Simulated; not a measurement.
# ZnS at fixed geometry

Aim: for ZnS, a borrowed structure type, volume estimated, find its forces and stress, its levels, and how its atoms share the electrons. The atoms and the cell stay fixed.

All numbers below are computed with an electronic-structure code (DFT, PBE, no spin polarisation, plane waves, PAW).

**The experiment to reproduce.**

X-ray diffraction on polycrystalline, (111)-oriented films evaporated onto glass gives an average cubic lattice constant of $0.5407$ nm [2]. Zn K-edge EXAFS on a commercial powder gives a first-shell Zn–S distance of $2.34$ Å [6], which matches the bond length implied by that lattice constant.

Two optical gaps come from Tauc plots of thin films: $3.75$ eV at room temperature for a film made by decomposing a spin-coated xanthate at 250 °C, which its source regards as the expected bulk value [3], and $3.54$ eV for the evaporated films [2]. The usual room-temperature gap is about $3.7$ eV, so the second is somewhat low.

At the Zn K edge, a ground natural sphalerite has its first-derivative edge energy at $9662.0$ eV, with the Zn foil set to 9659 eV [4]. An Fe-bearing natural crystal with ZnO and ZnCO$_3$ inclusions shows features at $9662.6$ and $9665.2$ eV, assigned mainly to ZnS by comparison with reference spectra [5]. Their separation, $2.6$ eV, is less sensitive to the energy calibration than the absolute positions, but the upper feature shifts to higher energy at some spots of the crystal.

Photoemission gives a Zn $2p_{3/2}$ binding energy of $1022.2$ eV and a $2p$ spin–orbit splitting of $23.2$ eV [3]. Cd lines are reported alongside them, so both values may belong to a mixed Cd–Zn sulfide film.

The most doubtful value is the formation enthalpy at 298 K, $-190.7 \pm 0.8$ kJ/mol, from dissolution calorimetry on bulk pieces [1]. The reference value listed in the same source is $-207 \pm 4$ kJ/mol, a discrepancy far beyond the quoted uncertainties.

Sources

[1] "Observation of Negative Surface and Interface Energies of Quantum Dots" (2022, arXiv:2210.16616)
[2] "Effect of the Source toSubstrate Distance on Structural, Optoelectronic, and Thermoelectric Properties of Zinc Sulfide Thin Films" (2024, arXiv:2404.02404)
[3] "The deposition of thin films of cadmium zinc sulfide Cd1−xZnxS at 250 °C from spin-coated xanthato complexes: a potential route to window layers for photovoltaic cells" (2017, doi:10.1007/s10853-017-1872-1)
[4] "Zinc K-edge XANES spectroscopy of mineral and organic standards" (2019, doi:10.1107/S160057751900540X)
[5] "Combined micro X-ray absorption and fluorescence spectroscopy to map phases of complex systems: the case of sphalerite" (2019, doi:10.1038/s41598-019-55347-9)
[6] "The Critical Role of Thioacetamide Concentration in the Formation of ZnO/ZnS Heterostructures by Sol-Gel Process" (2018, doi:10.3390/nano8020055)

The values used for the comparison:

From “Electronic, vibrational, and thermodynamic properties of ZnS (zincblende and rocksalt structure)”, 2009, arxiv:0911.5022, for a bulk crystal of ZnS at 19 K: band gap 3.85 eV (direct).

The runs below are set against these values where they give the same quantity.

## (1) The cell

The structure is cubic, space group F-43m (No. 216). Conventional cell: a = 5.413 Å, b = 5.413 Å, c = 5.413 Å, α = 90.00°, β = 90.00°, γ = 90.00°. Around S (site symmetry -43m) lie 4 Zn at 2.34 Å. Around Zn (site symmetry -43m) lie 4 S at 2.34 Å.

Structure file:

```cif
data_structure
_symmetry_space_group_name_H-M 'P 1'
_symmetry_Int_Tables_number 1
_cell_length_a 3.8276
_cell_length_b 3.8276
_cell_length_c 3.8276
_cell_angle_alpha 60.000
_cell_angle_beta 60.000
_cell_angle_gamma 60.000
_cell_volume 39.65
loop_
_atom_site_label
_atom_site_type_symbol
_atom_site_fract_x
_atom_site_fract_y
_atom_site_fract_z
_atom_site_occupancy
S1 S 0.00000 0.00000 0.00000 1
Zn1 Zn 0.25000 0.25000 0.25000 1
```

It is a restart: the density comes from an earlier run on this cell.

## (2) Self-consistent run

File input.yaml:

```yaml
crystal:
  lattice:
    - [0.0, 2.706546, 2.706546]
    - [2.706546, 0.0, 2.706546]
    - [2.706546, 2.706546, 0.0]
  atoms:
    - { symbol: S, position: [0.0, 0.0, 0.0] }
    - { symbol: Zn, position: [0.25, 0.25, 0.25] }
  symmetry: { tolerance: 0.0003 }
kpoints:
  mp_grid: { grid: [8, 8, 8], shift: [0, 0, 0] }
  band_path:
    path:
      - [0.0, 0.0, 0.0]
      - [-0.5, -0.5, 0.0]
      - [-0.375, -0.375, 0.25]
      - [-0.375, 0.0, 0.375]
      - [0.0, 0.0, 0.0]
      - [0.0, 0.0, 0.5]
      - [-0.5, -0.25, 0.25]
      - [-0.5, -0.5, 0.0]
    npoints: 8
magnetization:
  spin_polarized: false
scf:
  occupations: { method: fermi_dirac }
  lower_state_search: "off"
  max_iter: 200
hamiltonian:
  pseudopotentials: { kind: paw }
  xc: pbe
basis:
  ecutwfc: 420
  fft_grid_basis: typed
output:
  forces: true
  stress: true
  eigenvalues: true
  bader: true
  populations: true
  elf: true
  write_potential: true
  volumetric_format: npy
  dos:
    e_range: [-12, 8]
    de: 0.05
    projected: { site_lists: { S: [S], Zn: [Zn] } }
checkpoint:
  read: saved_state
```

Log:

```text
Warning: checkpoint.read: basis.xc_grid differs: saved 1, current 2 (points along each axis for each point of the dense box; where the key is left out runs that use forces, runs that use the stress, dielectric runs by a finite field, finite-displacement phonons, runs of phonons.displacement_patterns under a GGA or a meta-GGA, phonons by method: dfpt, dielectric runs by the response, runs on support functions, runs on PAW files under a meta-GGA or a hybrid on one, runs at kind: all_electron or under a hybrid on a GGA, runs under a text's formulas of a gradient, and runs on PAW files that evaluate rPW86 or Becke's exchange or LYP's correlation can take a finer level, which can go by the root key accuracy; a number is taken as typed: the saved number, typed, holds this deck to the state's level, where the deck is accepted there); the SCF iterates at this deck's level from the saved density; a trajectory continued from that state goes on on another energy surface; basis.xc_grid: 1, typed and accepted, keeps it on the saved one
Warning: RAYON_NUM_THREADS=1 ignored (pool sized by the plan → 1); use --threads N
Engine: dft, x86_64-unknown-linux-gnu
Pseudopotentials: kind: paw
Pseudopotential: S, paw, valence charge 6, recommended cutoff 420 eV (normal), S.paw
Pseudopotential: Zn, paw, valence charge 12, recommended cutoff 420 eV (normal), Zn.paw
Functional definition: PBE
  parameter kappa = 0.804
  parameter beta = 0.06672455060314922
  exchange = pbe_x(kappa = kappa, mu = beta*pi^2/3)
  correlation = pbe_c(beta = beta)
Crystal: 2 atoms, lattice volume = 39.653 Å³
Basis set: ecut = 420 eV, 749 PW (Γ), exchange–correlation on 54×54×54 points (8 copies of the dense FFT grid, shifted against one another)
Bands: 13, of which v1, the nominal top of the filled ones, is band 9 counted from 1 (8 counted from 0)
Symmetry: 24 space group operations
Space group: F-43m (ITA 216), of the structure as read, at distance tolerance 1.0e-3 Å
k-points: 29 of 512 (time reversal used)
Non-local potential: S, projectors of the file, l = 0: 2, l = 1: 2, l = 2: 2
Non-local potential: Zn, projectors of the file, l = 0: 2, l = 1: 2, l = 2: 3, l = 3: 1
PAW form: soft (Blöchl's): semilocal exchange-correlation on the pseudo side does not see the compensation charge
PAW one-centre angular grid: S, 110 points (default); XC on 64 Gauss nodes
PAW one-centre angular grid: Zn, 590 points (default); XC on 64 Gauss nodes
Initial density: read from a saved state, or passed on in memory by an earlier SCF of this step, an earlier step, the calling program or the single point that the run made first
Initial wavefunctions: pseudopotential atomic-orbital guess
Functional: x = pbe(κ = 0.804, μ = 0.2195149727645171), c = pbe(β = 0.06672455060314922)
iter 1 solved again at ethr=9.31e-7 eV; its pass at ethr=3.10e-3 eV (dr2=1.68e-4 eV) is discarded
SCF iter   1: F=—  HF=-4222.731466 eV  |F-HF|=—  |Δ(HF+E_count)|=         —  Δρ=6.34e-4  dr2=1.66e-4  ethr=9.31e-7  ⟨swp⟩=2.7  Hψ=3138  notcnv=0
preconditioner: auto → none  [insulator: Δε(μ)=2.090 eV  Ē_g=12.191 eV  σ=0.100 eV  W_gap=1.00  n_scr=14 (ndim 8)  ℏωp=25.0 eV  f_vac=0.027  D(μ)=0.00/eV (n_scr^D=0)  ε∞_Penn≈5.2]
SCF iter   2: F=—  HF=-4222.731605 eV  |F-HF|=—  |Δ(HF+E_count)|=   1.39e-4  Δρ=4.33e-4  dr2=3.56e-5  ethr=9.23e-7  ⟨swp⟩=2.0  Hψ=610  notcnv=0
SCF iter   3: F=—  HF=-4222.731615 eV  |F-HF|=—  |Δ(HF+E_count)|=   9.63e-6  Δρ=1.56e-4  dr2=6.06e-6  ethr=1.98e-7  ⟨swp⟩=2.0  Hψ=609  notcnv=0
SCF iter   4: F=—  HF=-4222.731655 eV  |F-HF|=—  |Δ(HF+E_count)|=   4.00e-5  Δρ=4.95e-5  dr2=4.75e-7  ethr=3.36e-8  ⟨swp⟩=2.0  Hψ=639  notcnv=0
SCF iter   5: F=-4222.731658 eV  HF=-4222.731658 eV  |F-HF|=6.36e-8  |Δ(HF+E_count)|=   3.48e-6  Δρ=1.04e-5  dr2=5.09e-8  ethr=5.56e-10  ⟨swp⟩=10.2  Hψ=3034  notcnv=0
SCF 1 converged in 5 iterations: F = -4222.731658 eV  dr2 = 5.09e-8
NSCF: frozen V_eff on 57 k-points
SCF converged after 5 iterations
Free energy (F): -4222.731658 eV
Harris-Foulkes:  -4222.731658 eV  (|F-HF|=6.36e-8)
Internal energy: -4222.731657 eV  (E = F + TS)
E sigma→0 (E₀):  -4222.731658 eV
Entropy (-TS):   -0.000001 eV (-0.000 meV/atom)
Fermi energy:    6.874206 eV
--- Per-component energies (eV) ---
  E_band       = 4.233939
  E_kinetic    = 238.234275
  E_local      = -2044.207206  (includes V_loc(G=0)·N_el)
  E_nonlocal   = 642.765052
  E_hartree    = 854.666126
  E_xc         = -234.356359
  E_vxc        = -139.493149  (∫ρ·V_xc dr)
  E_paw        = -2428.559113  (= ΣΔE_a)
  E_vpaw       = -402.400680  (= ΣTr[D̂ρ^β])
  E_aug_tail   = -0.000355  (compensation charges beyond the density's cutoff)
  E_ewald      = -1251.274078
  E_smearing   = -0.000001  (= −TS)
  E_closure    = 0.000000  (closes the sum)
  Σ components = -4222.731658   (vs F -4222.731658, Δ=0.00e0)
--- Forces (eV/Å), atoms counted from 1 ---
  atom   1  S      0.00000000    -0.00000000     0.00000000
  atom   2  Zn    -0.00000000     0.00000000    -0.00000000
  max |Σ_I F_I| component: 1.85e-17 eV/Å
--- Stress (GPa, compression-positive) ---
        1.216680      -0.000000       0.000000
        0.000000       1.216680       0.000000
        0.000000       0.000000       1.216680
  P = ⅓ Tr σ = 1.2167 GPa (12.167 kbar)
--- Band table (eV; the first three rows and the last of 29) ---
  k-point 0: bands = ["-7.3865", "-0.5938", "-0.5938", "-0.5938", "-0.0994", "-0.0994", "5.7214", "5.7214", "5.7214", "7.8090", "12.0946", "12.0946", "12.0946"]
  k-point 1: bands = ["-7.2707", "-0.5922", "-0.5730", "-0.5730", "-0.1011", "-0.1011", "4.6109", "5.5753", "5.5753", "8.6292", "11.9999", "12.3450", "12.3450"]
  k-point 2: bands = ["-6.9683", "-0.5441", "-0.5274", "-0.5274", "-0.0979", "-0.0979", "2.9022", "5.2568", "5.2568", "9.1770", "12.6273", "12.7119", "12.7119"]
  k-point 28: bands = ["-6.1525", "-0.4608", "-0.3145", "-0.1571", "-0.1366", "0.2952", "1.1574", "2.9975", "3.0286", "11.4120", "11.7222", "13.5624", "13.9165"]
--- Löwdin populations: 2 sites ---
  site symbol       q [e]
     0      S      7.0814
     1     Zn     10.7231
  spilling = 0.010864 (of n_electrons = 18.000000)
--- Bader charges: 2 sites ---
  site symbol  charge [e]  shift [e]
     0      S     -0.8871     0.0031
     1     Zn      0.8871     0.0031
  estimated error of the sums over rays = 2.9e-4 e
```

It took 15 s on 1 thread of an x86-64 CPU, shared host; peak memory 0.38 GiB.

## (3) Forces on the atoms, stress on the cell

All forces vanish by the symmetry of the sites.

Principal stresses (compression positive): 1.22, 1.22, 1.22 GPa; their mean, the pressure, is 1.22 GPa.

## (4) Band structure

bands.tsv at the labelled points (eV, zero at the valence-band top on the mesh):

```
point  band 7  band 8  band 9  band 10  band 11  band 12
    Γ    0.00    0.00    0.00     2.09     6.37     6.37
    X   -4.54   -2.20   -2.20     3.41     4.07    10.92
    U   -4.60   -3.08   -1.79     4.13     5.94     9.33
    K   -4.60   -3.08   -1.79     4.13     5.94     9.33
    Γ    0.00    0.00    0.00     2.09     6.37     6.37
    L   -5.26   -0.86   -0.86     3.29     6.90     6.90
    W   -4.56   -2.72   -2.69     5.69     6.00     7.84
    X   -4.54   -2.20   -2.20     3.41     4.07    10.92
```

The same bands between the corners:

```
distance (1/Å)  band 9  band 10
          0.00    0.00     2.09
          0.29   -0.41     3.27
          0.58   -1.23     4.47
          0.87   -1.93     3.71
          1.16   -2.20     3.41
          1.26   -2.17     3.52
          1.37   -2.09     3.72
          1.47   -1.96     3.92
          1.57   -1.79     4.13
          1.75   -1.90     4.65
          1.93   -2.09     5.46
          2.10   -1.90     4.65
          2.28   -1.79     4.13
          2.59   -1.13     4.76
          2.90   -0.49     4.45
          3.21   -0.11     3.23
          3.51    0.00     2.09
          3.76   -0.15     2.91
          4.02   -0.46     3.46
          4.27   -0.75     3.37
          4.52   -0.86     3.29
          4.72   -1.01     3.86
          4.93   -1.45     4.84
          5.13   -2.09     5.46
          5.34   -2.69     5.69
          5.48   -2.63     5.13
          5.63   -2.46     4.28
          5.77   -2.28     3.65
          5.92   -2.20     3.41
```

## (5) Total and projected density of states

States per cell by energy window, from dos.tsv and pdos.tsv (tetrahedra; eV from the Fermi level):

```
from    to  total   S p  Zn s  Zn d
-5.5  -5.0   0.46  0.25  0.09  0.09
-5.0  -4.5   0.25  0.13  0.04  0.05
-4.5  -4.0   0.24  0.16  0.02  0.03
-4.0  -3.5   0.77  0.63  0.03  0.07
-3.5  -3.0   0.88  0.74  0.02  0.07
-3.0  -2.5   0.95  0.82  0.01  0.08
-2.5  -2.0   0.95  0.83  0.01  0.08
-2.0  -1.5   0.49  0.43  0.00  0.04
-1.5  -1.0   0.10  0.09  0.00  0.01
-1.0  -0.5   0.00  0.00  0.00  0.00
-0.5   0.0   0.00  0.00  0.00  0.00
 0.0   0.5   0.00  0.00  0.00  0.00
 0.5   1.0   0.00  0.00  0.00  0.00
 1.0   1.5   0.00  0.00  0.00  0.00
 1.5   2.0   0.02  0.00  0.01  0.00
 2.0   2.5   0.09  0.02  0.05  0.00
 2.5   3.0   0.43  0.07  0.16  0.00
 3.0   3.5   0.90  0.15  0.29  0.00
```

On the mesh the valence top lies at -1.15 eV and the conduction bottom at 0.93 eV on this scale.

## (6) Atomic charges

Gathered by element (positive charge: electrons given up): Löwdin charges also hold the electrons that the projection spills.

```
element  atoms  Bader charge (e)  Bader volume (Å³)  Löwdin charge (e)
      S      1             -0.89               25.8              -1.08
     Zn      1             +0.89               13.8              +1.28
```

Löwdin charges rest on a small set of atomic orbitals that misses 1.1 % of the electrons, so they need not add up to the cell's charge and can differ from Bader's even in sign.

## (7) Real-space fields

Maps in the plane spanned by b and c at height 0.000 along a (axes of the input's cell), one cell: b runs left to right (12 points from zero), c bottom to top (12 points), 60° apart. Near the nuclei they are pseudo-fields.

Valence density. Ten steps from '0' (0.00 e/Å³) to '9' (1.19 e/Å³), finer at the low end (step k begins (100^(k/10) - 1)/99 of the way up):
```
889975445799
999975333579
899875322357
678765322235
567765432234
567776543334
567887655555
667888766777
877788777899
998777778999
899766667998
089865556898
```

ELF. Ten even steps from '0' (0.00) to '9' (0.88):
```
227984114897
989985101589
999985100158
688864100014
233332100001
111211111111
211221124554
631222136888
983222238999
998311138997
289831138982
029962126992
```

Atoms within 0.2 Å of the plane, in fractions of b and c: S at (0.00, 0.00).

Along short contacts, where the density is least:

```
contact  length (Å)  minimum at (fraction)  density (e/Å³)   ELF
 S1–Zn2       2.344                   0.55           0.470  0.33
```

## (8) Summary of results

```
                                      quantity                value
                                 largest force           0.000 eV/Å
                                      pressure              1.2 GPa
formation energy (elements from separate runs)        -0.82 eV/atom
                           gap (mesh and path)      2.09 eV, direct
                                 Bader charges  S -0.89, Zn +0.89 e
```

In words: The levels show a gap of 2.09 eV, direct at the points sampled. A semilocal functional usually gives too small a gap. The pressure of 1.2 GPa says the cell is too small. Set against separate runs on the elements (alpha-S8 (Fddd), Zn hcp), it forms at -0.82 eV per atom, a bound cell by that test. By Bader's partition Zn gives up most (+0.89 e) and S takes most (-0.89 e).

A measured gap of ZnS is 3.85 eV (direct; 19 K; quoted in “Electronic, vibrational, and thermodynamic properties of ZnS (zincblende and rocksalt structure)”, 2009, arxiv:0911.5022); the calculated 2.09 eV misses it by -45.8 %. The calculation is for zero temperature, without spin-orbit coupling, at a pressure of 1.2 GPa, and reads a Kohn-Sham gap on the points sampled.
